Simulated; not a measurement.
Wanted: the native input for a run.

| Property | Result |
| --- | --- |
| Task | single point |
| Functional | PBE |
| Potentials or basis | all-electron LAPW, scalar-relativistic |
| Cutoff | 205 eV (chosen from the basis error) |
| Basis error allowed | 0.002 eV/atom |
| k mesh | 8 × 8 × 5 |
| Occupations | fermi-dirac, width 0.05 eV |
| Spin | no spin polarisation |

ZrS2:

```
CELL_PARAMETERS angstrom
3.61755 0.00000 0.00000
-1.80878 3.19683 0.00000
0.00000 0.00000 6.04108
ATOMIC_POSITIONS crystal
Zr 0.00000 0.00000 0.00000
S 0.33333 0.66667 0.23791
S 0.66667 0.33333 0.76209
```

The cell is a database's computed one.

The cell isn't the ideal one: strain = -0.02.

The input as run:

input.yaml

```yaml
crystal:
  lattice:
    - [3.6175548988, 0.0, 0.0]
    - [-1.8087774494, 3.1968310632, 0.0]
    - [0.0, 0.0, 6.04107701]
  atoms:
    - { symbol: Zr, position: [0.0, 0.0, 0.0] }
    - { symbol: S, position: [0.3333333333, 0.6666666667, 0.23790997] }
    - { symbol: S, position: [0.6666666667, 0.3333333333, 0.76209003] }
kpoints:
  mp_grid: { grid: [8, 8, 5] }
scf:
  occupations: { method: fermi_dirac, width: 0.05 }
hamiltonian:
  xc: pbe
  pseudopotentials: { kind: all_electron, lapw: { basis_error: 0.002 } }
output:
  forces: true
  stress: true
  eigenvalues: true
```

Potentials or basis: all-electron LAPW, scalar-relativistic.

The run is started by

```bash
$ dft run input.yaml --threads 2 --pin off --max-ram 6144MiB --backend cpu --events-out ev --progress --plain --runs-dir out
```

It gave:

- Pressure: 2.5 GPa
- Largest force: 0.261 eV/Å
- Band gap on the k mesh: 1.00 eV, indirect (least direct gap 1.56 eV)

Caveat: an odd mesh through Γ misses points on the zone boundary, where band edges often lie; this functional lacks dispersion, which binds the layers, so the pressure and a relaxed spacing across them are unreliable.

Wall time 15 s on 2 threads of Arm Neoverse V2, on a shared host, peak memory 0.49 GiB.
